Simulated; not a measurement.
# Structures of Mo3P: which is lowest?

Plane-wave DFT with scalar-relativistic PAW potentials, cutoff 420 eV, Γ-centred meshes chosen by cell and gap, Gaussian smearing with energies taken to zero width. Every cell was relaxed (cell and atoms) in a run of its own, within the symmetry of its start. Functional: PBE.

Relaxed structures (starts from databases or built by putting these elements on another compound's sites):
A. P6_3/mmc, 8 atoms in the computed cell, a = 4.388 Å, c = 7.289 Å; sites (symmetry × multiplicity) Mo -6m2 × 2 + 3m. × 4, P -6m2 × 2; start: built
B. I4/mmm, 4 atoms in the computed cell, a = 3.630 Å, c = 8.943 Å; sites (symmetry × multiplicity) Mo -4m2 × 4 + 4/mmm × 2, P 4/mmm × 2; start: built
C. P6_3/mmc, 8 atoms in the computed cell, a = 5.360 Å, c = 4.701 Å; sites (symmetry × multiplicity) Mo mm2 × 6, P -6m2 × 2; start: built
D. I-42m, 16 atoms in the computed cell, a = 9.832 Å, c = 4.842 Å; sites (symmetry × multiplicity) Mo ..m × 8 + ..m × 8 + .2. × 8, P .2. × 8; start: database
E. Pm-3m, 4 atoms in the computed cell, a = 3.888 Å; sites (symmetry × multiplicity) Mo 4/mm.m × 3, P m-3m × 1; start: built
F. R-3c, 8 atoms in the computed cell, a = 5.591 Å, c = 14.297 Å; sites (symmetry × multiplicity) Mo .2 × 18, P -3. × 6; start: built

Question: Rank them by energy. Could pressure change the order?

Answer:
| structure | group | E − E(lowest) (meV/atom) | V (Å³/atom) | gap on mesh (eV) |
| --- | --- | --- | --- | --- |
| D | I-42m | 0.0 | 14.63 | 0.00 |
| C | P6_3/mmc | 350 | 14.62 | 0.00 |
| B | I4/mmm | 371 | 14.73 | 0.00 |
| A | P6_3/mmc | 523 | 15.19 | 0.00 |
| E | Pm-3m | 538 | 14.69 | 0.00 |
| F | R-3c | 563 | 16.13 | 0.00 |

D is lowest, 350 meV/atom under C. The two lowest differ in volume by under 3 %, too little for a first-order estimate of what pressure does to that pair (other pairs aren't weighed here); with rigid cells even 3 % in favour of the higher one would need about 128 GPa. Other structures may lie lower than all of these, and vibrations aren't counted.

Cost: 6 timed runs behind this (PBE cell relaxation; inputs of 4 to 16 atoms) took 16 s to 3.7 min of wall time each (median 2.2 min), on 1 to 4 threads of Intel Xeon 6975P-C (Granite Rapids). Launch command of the longest: `dft run input.yaml --threads 4 --pin off --max-ram 8192MiB --backend cpu --events-out ev --progress --plain --runs-dir out`. The hosts were shared, so the times are rough. The program was a development build.
